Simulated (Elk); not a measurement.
CuI:

```
I Cu
1.0
     4.31000    0.00000    0.00000
    -2.15500    3.73257    0.00000
     0.00000    0.00000    7.09000
I Cu
2 2
Cartesian
  2.1550 1.2442 6.2747
  0.0000 2.4884 2.7296
  2.1550 1.2442 3.5450
  0.0000 2.4884 0.0000
```

Measurements of this composition are mostly on another form, of space group No. 216.

Base run:

| Quantity | Value |
| --- | --- |
| Program | Elk 11.2.3 (patched build) |
| Functional | TB-mBJ |
| Potentials or basis | APW+lo |
| rgkmax | 8 |
| k mesh | 7 × 7 × 4 |
| Occupations | fermi-dirac, width 0.05 eV |
| Spin | no spin polarisation |

Its results: band gap on the k mesh 2.25 eV, direct.

Task: The run is repeated on the same cell with these changes: functional from TB-mBJ to PBEsol. What comes out?

Result: Band gap on the k mesh 0.99 eV, direct.

Caveats: spin-orbit coupling is left out, which moves the levels of the heavy elements; some core charge leaks from the spheres; this is a model potential without an energy functional, so only levels have meaning (some runs).

Wall time of the runs with 4 atoms in the input: PBEsol band structure, 2 min; TB-mBJ band structure, 14 min. They ran on 4 threads of Arm Neoverse V1. Launch command: `OMP_NUM_THREADS=4 elk`. This isn't a like-for-like benchmark. The hosts were shared with other jobs.
